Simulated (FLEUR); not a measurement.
# ErBi (Fm-3m) in FLEUR: single point with PBE

Aim: the single point of ErBi with PBE.

All numbers are computed with FLEUR MaX-R8.1 (later development tree); they aren't measurements. Logs are shortened: lines on timing, memory, paths and dates and some standing lists are left out, and cuts for length are marked.

### Step 1. The crystal as given

Symmetry: Fm-3m, No. 225, cubic system. The conventional cell has a = 6.186 Å, b = 6.186 Å, c = 6.186 Å, α = 90.00°, β = 90.00°, γ = 90.00°. Bi (site symmetry m-3m) is surrounded by 6 Er at 3.09 Å. Er (site symmetry m-3m) is surrounded by 6 Bi at 3.09 Å.

### Step 2. Single point, PBE, collinear spin, ferromagnetic start

inp.xml reads:

```xml
<?xml version="1.0" encoding="UTF-8" standalone="no"?>
<fleurInput fleurInputVersion="0.39">
   <comment>
      ErBi                                                                                                
   </comment>
   <calculationSetup>
      <cutoffs Kmax="4.1" Gmax="12.7" GmaxXC="12.7" numbands="0"/>
      <scfLoop itmax="60" minDistance="0.00001" maxIterBroyd="15" imix="Anderson" alpha="0.05" precondParam="0.0" spinf="2.0" sdNocoIR="T"/>
      <coreElectrons ctail="T" frcor="F" kcrel="0" coretail_lmax="0"/>
      <xcFunctional name="pbe" relativisticCorrections="F"/>
      <magnetism jspins="2"/>
      <soc l_soc="F" theta="0.0" phi="0.0" spav="F"/>
      <expertModes spex="0" secvar="F"/>
      <geometryOptimization l_f="T" forcealpha="1.0" forcemix="BFGS" epsdisp="0.0005" epsforce="0.0002"/>
      <ldaU l_linMix="F" mixParam="0.05" spinf="1.0"/>
   </calculationSetup>
   <cell>
      <bzIntegration valenceElectrons="43.0" mode="hist" fermiSmearingEnergy="0.00183747">
         <kPointListSelection listName="default-1"/>
         <!-- k-points included here -->
         <xi:include xmlns:xi="http://www.w3.org/2001/XInclude" href="kpts.xml"> </xi:include>
      </bzIntegration>
      <!-- symmetry operations included here -->
      <xi:include xmlns:xi="http://www.w3.org/2001/XInclude" href="sym.xml"> </xi:include>
      <bulkLattice scale="1.0">
         <bravaisMatrix>
            <row-1>    0.0000000000000000     5.8449229033877996     5.8449229033877996</row-1>
            <row-2>    5.8449229033877996     0.0000000000000000     5.8449229033877996</row-2>
            <row-3>    5.8449229033877996     5.8449229033877996     0.0000000000000000</row-3>
         </bravaisMatrix>
      </bulkLattice>
   </cell>
   <atomSpecies>
      <species name="Bismuth (Bi)" element="Bi" atomicNumber="83">
         <mtSphere radius="2.62" gridPoints="879" logIncrement="0.015"/>
         <atomicCutoffs lmax="11" lnonsphr="8"/>
         <electronConfig flipSpins="F">
            <coreConfig>(1s1/2) (2s1/2) (2p1/2) (2p3/2) (3s1/2) (3p1/2) (3p3/2) (4s1/2) (3d3/2) (3d5/2) (4p1/2) (4p3/2) (5s1/2) (4d3/2) (4d5/2) (4f5/2) (4f7/2)</coreConfig>
            <valenceConfig>(5p1/2) (5p3/2) (6s1/2) (5d3/2) (5d5/2) (6p1/2) (6p3/2)</valenceConfig>
            <stateOccupation state="(6p1/2)" spinUp="0.500000" spinDown="0.500000"/>
            <stateOccupation state="(6p3/2)" spinUp="1.000000" spinDown="1.000000"/>
         </electronConfig>
         <energyParameters s="6" p="6" d="5" f="5"/>
         <lo type="SCLO" l="1" n="5" eDeriv="0"/>
         <lo type="SCLO" l="1" n="5" eDeriv="1"/>
         <lo type="SCLO" l="0" n="6" eDeriv="2"/>
         <lo type="SCLO" l="2" n="5" eDeriv="2"/>
         <lo type="SCLO" l="3" n="5" eDeriv="2"/>
      </species>
      <species name="Erbium (Er3.001" element="Er" atomicNumber="68">
         <mtSphere radius="2.62" gridPoints="879" logIncrement="0.015"/>
         <atomicCutoffs lmax="11" lnonsphr="8"/>
         <electronConfig flipSpins="F">
            <coreConfig>(1s1/2) (2s1/2) (2p1/2) (2p3/2) (3s1/2) (3p1/2) (3p3/2) (4s1/2) (3d3/2) (3d5/2) (4p1/2) (4p3/2) (4d3/2) (4d5/2)</coreConfig>
            <valenceConfig>(5s1/2) (5p1/2) (5p3/2) (6s1/2) (4f5/2) (4f7/2)</valenceConfig>
            <stateOccupation state="(4f5/2)" spinUp="3.0" spinDown="2.1428571428571"/>
            <stateOccupation state="(4f7/2)" spinUp="4.0" spinDown="2.8571428571429"/>
         </electronConfig>
         <energyParameters s="6" p="5" d="5" f="4"/>
         <lo type="SCLO" l="0" n="5" eDeriv="0"/>
         <lo type="HELO" l="1" n="6" eDeriv="0"/>
         <lo type="HELO" l="1" n="6" eDeriv="1"/>
         <lo type="SCLO" l="2" n="5" eDeriv="2"/>
         <lo type="SCLO" l="3" n="4" eDeriv="2"/>
      </species>
   </atomSpecies>
   <atomGroups>
      <atomGroup species="Bismuth (Bi)">
         <relPos label="                   1">.0000000000 .0000000000 .0000000000</relPos>
         <force calculate="T" relaxXYZ="TTT"/>
      </atomGroup>
      <atomGroup species="Erbium (Er3.001">
         <relPos label="                   2">1.000/2.000 1.000/2.000 1.000/2.000</relPos>
         <force calculate="T" relaxXYZ="TTT"/>
      </atomGroup>
   </atomGroups>
   <output dos="F" band="F" slice="F">
      <checks vchk="F" cdinf="F"/>
      <bandDOS minEnergy="-.5*Htr" maxEnergy="0.5*Htr" sigma="0.015" storeEVData="T"/>
      <vacuumDOS vacdos="F" integ="F" star="F" nstars="0" locx1="0.0" locy1="0.0" locx2="0.0" locy2="0.0" nstm="0" tworkf="0.0"/>
      <unfoldingBand unfoldBand="F" supercellX="1" supercellY="1" supercellZ="1"/>
      <plotting iplot="0" polar="F">
         <plot TwoD="T" vec1="  1.0  0.0  0.0" vec2="  0.0  1.0  0.0" vec3="  0.0  0.0  1.0" zero="  0.0  0.0  0.0" file="plot"/>
      </plotting>
      <chargeDensitySlicing numkpt="0" minEigenval="0.0" maxEigenval="0.0" nnne="0" pallst="F"/>
      <specialOutput eonly="F"/>
      <moessbauerParams electricFieldGradient="T" isomerShift="T" coreHyperfine="T" valenceHyperfine="T"/>
      <magneticCircularDichroism mcd="F" energyLo="-10.0" energyUp="0.0"/>
   </output>
  <!-- We include the file relax.xml here to enable relaxations (see documentation) -->
  <xi:include xmlns:xi="http://www.w3.org/2001/XInclude" href="relax.xml"> <xi:fallback/> </xi:include>
</fleurInput>
```

crystal.txt reads:

```
ErBi
&input cartesian=F /
0.0000000000  3.0930000000  3.0930000000
3.0930000000  0.0000000000  3.0930000000
3.0930000000  3.0930000000  0.0000000000
1.8897261246
1.0 1.0 1.0

2
83 0.0000000000  0.0000000000  0.0000000000
68 0.5000000000  0.5000000000  0.5000000000 : 3.001

&kpt div1=8 div2=8 div3=8 gamma=T /
```

Potentials or basis: all-electron, FLAPW.

On the command line:

```bash
$ inpgen -f crystal.txt -profile fastHighL
$ # inp.xml edited to the form shown
$ fleur_MPI
```

Standard output:

```text
Welcome to FLEUR        (www.flapw.de)
      MaX-Release 8.1          (www.max-centre.eu)

 ========== k-point set info ==========
 Selected k-point list: default-1
 k-point list type: mesh
 8 x 8 x 8
 Number of k points: 29

 ------------Calculation Setup---------------------------
 Number of MPI-tasks      :            1
 Number of PE/node        :            1
 Number of OMP-threads    :            1
 Most efficient MPI parallelization for:
           1          29
 Additional eigenvalue parallelization possible
 Number of basis functions:          551
 Approximate size of matrices (H+S) per k-point:         0.005 GB
 --------------------------------------------------------
 Iteration:     1   Distance:      66.99358464 me/bohr^3
 Iteration:     2   Distance:      19.71370876 me/bohr^3
 Iteration:     3   Distance:      11.14912890 me/bohr^3
 Iteration:     4   Distance:      40.02286789 me/bohr^3
 Iteration:     5   Distance:      14.88877274 me/bohr^3
 Iteration:     6   Distance:      10.23136706 me/bohr^3
 Iteration:     7   Distance:      10.01629379 me/bohr^3
 Iteration:     8   Distance:       9.43993143 me/bohr^3
 Iteration:     9   Distance:       9.38634913 me/bohr^3
 Iteration:    10   Distance:      10.20521910 me/bohr^3
[... 13 lines left out ...]
 Iteration:    24   Distance:       0.00694614 me/bohr^3
 Iteration:    25   Distance:       0.00287355 me/bohr^3
 Iteration:    26   Distance:       0.00199911 me/bohr^3
 Iteration:    27   Distance:       0.00023504 me/bohr^3
 Iteration:    28   Distance:       0.00002670 me/bohr^3
 Iteration:    29   Distance:       0.00003345 me/bohr^3
 Iteration:    30   Distance:       0.00002024 me/bohr^3
 Iteration:    31   Distance:       0.00002036 me/bohr^3
 Iteration:    32   Distance:       0.00002031 me/bohr^3
 Iteration:    33   Distance:       0.00000253 me/bohr^3

 ********************************************************************
 Run finished successfully
 Stop message:
   Structural relaxation: Done
 ********************************************************************
```

It took 6.4 min on 1 thread of Arm Neoverse V1, shared host; peak memory 0.09 GiB.

What came out:

* Free energy: -943716.2215 eV
* Band gap on the k mesh: none (metal or under the smearing width)
* Net moment: 2.61 μB per cell
* Site moments: Bi +0.03; Er +2.52 μB
* Valence electrons inside the program's atomic spheres: Bi 19.03; Er 19.95 (radii Bi 2.62, Er 2.62 bohr)

Core levels (eV from the Fermi level):
```
atom                                                                                                                                                                                                                                                     levels
1 Bi  1s1/2 -90518.9, 2s1/2 -16244.9, 2p1/2 -15605.1, 2p3/2 -13284.8, 3s1/2 -3917.0, 3p1/2 -3628.5, 3p3/2 -3108.9, 4s1/2 -895.2, 3d3/2 -2637.4, 3d5/2 -2527.3, 4p1/2 -769.8, 4p3/2 -641.8, 5s1/2 -152.1, 4d3/2 -438.2, 4d5/2 -414.3, 4f5/2 -150.2, 4f7/2 -144.7
2 Er                                               1s1/2 -57307.4, 2s1/2 -9620.5, 2p1/2 -9162.3, 2p3/2 -8245.4, 3s1/2 -2155.2, 3p1/2 -1954.3, 3p3/2 -1761.8, 4s1/2 -425.0, 3d3/2 -1418.5, 3d5/2 -1376.4, 4p1/2 -344.7, 4p3/2 -301.3, 4d3/2 -169.3, 4d5/2 -161.4
```

Caveat: the magnetic or orbital state may not be the lowest; spin-orbit coupling is left out, which moves the levels of the heavy elements; without U or exact exchange the f levels are misplaced, which can close gaps and shift moments and volumes. The state reached can hang on the start; a lower one may exist.
